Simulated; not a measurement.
AlGa$_{3}$N$_{4}$ as a strained film

These are results of DFT PBEsol, scalar-relativistic, plane waves, PAW, not measurements. (420 eV cutoff, 6×6×6 k-mesh, Gaussian smearing of 0.02 eV, no spin polarisation)

Starting point, cell and atoms relaxed:

```xyz
8
Lattice="4.4676 0.0000 0.0000 0.0000 4.4676 0.0000 0.0000 0.0000 4.4676" Properties=species:S:1:pos:R:3 pbc="T T T"
Al    0.0000    0.0000    0.0000
Ga    2.2338    2.2338    0.0000
Ga    2.2338    0.0000    2.2338
Ga    0.0000    2.2338    2.2338
N     3.3732    3.3732    1.0944
N     3.3732    1.0944    3.3732
N     1.0944    3.3732    3.3732
N     1.0944    1.0944    1.0944
```

The a-b plane is strained alike in both directions, as on a substrate, while c and the atoms relax within the symmetry that the strain leaves. Stress is positive in compression; energies are free energies at the smearing used, per atom.

```tsv
strain (%)	c (Å)	σ in plane (GPa)	ΔE (meV/atom)
-3.0	4.6073	8.77	17.63
-1.5	4.5390	4.13	4.25
+0.0	4.4676	-0.01	0.00
+1.5	4.3924	-3.70	3.96
+3.0	4.3136	-7.01	15.18
```

Question: Get the biaxial modulus twice, from the stresses and from the energies of the innermost pair.

Answer: From stress: M = −Δσ/Δε = (4.13 − (-3.70)) / 0.030 = 261 GPa. Two in-plane directions each store σε/2, so the energy density is Mε²: M = (mean ΔE)/(V ε²) = 4.11 meV / (11.147 Å³ × 0.015²) × 0.16022 GPa Å³/meV = 262 GPa. The two agree.

Question: How well does Mε², with M from the stresses, predict the outermost points?

Answer: 16.3 meV predicted against 17.6 computed at -3.0 %; 16.3 meV predicted against 15.2 computed at +3.0 %. Compression costs more than stretching, the usual sign of bonds that stiffen as they shorten.

Question: How does c respond, and up to what thickness can a film with 1 % or 2 % misfit stay coherent on a thick substrate?

Answer: c answers with ε_c = −1.09 ε. In an isotropic solid that ratio is 2ν/(1 − ν), so ν = r/(2 + r) = 0.35. A film of thickness h stores Mε²h per area, 26.1 mJ/m² per nm at 1 %. The Matthews–Blakeslee balance for pure edge misfit dislocations, h = b/(8πf(1 + ν)) × (ln(h/b) + 1), with b taken as the in-plane vector a = 4.47 Å, solved by iteration, gives 4.3 nm at f = 1 % and 1.4 nm at 2 %. This is an isotropic estimate in which the moduli cancel; the real Burgers vector, glide system, anisotropy and slow kinetics can shift it by a factor of a few, mostly upward.

Cost: 10 of the runs behind this (inputs of 8 atoms) needed 2.9 to 44 s of wall time each (median 21 s), on 2 threads of Arm Neoverse V2. For example: PBEsol single point, 2.9 s; PBEsol cell relaxation (4 runs), 40 to 44 s each. Launch command: `dft run input.yaml --threads 2 --pin off --max-ram 5120MiB --backend cpu --events-out ev --progress --plain --runs-dir out`. This isn't a like-for-like benchmark. The hosts were shared, so the times are rough. The program was a development build.
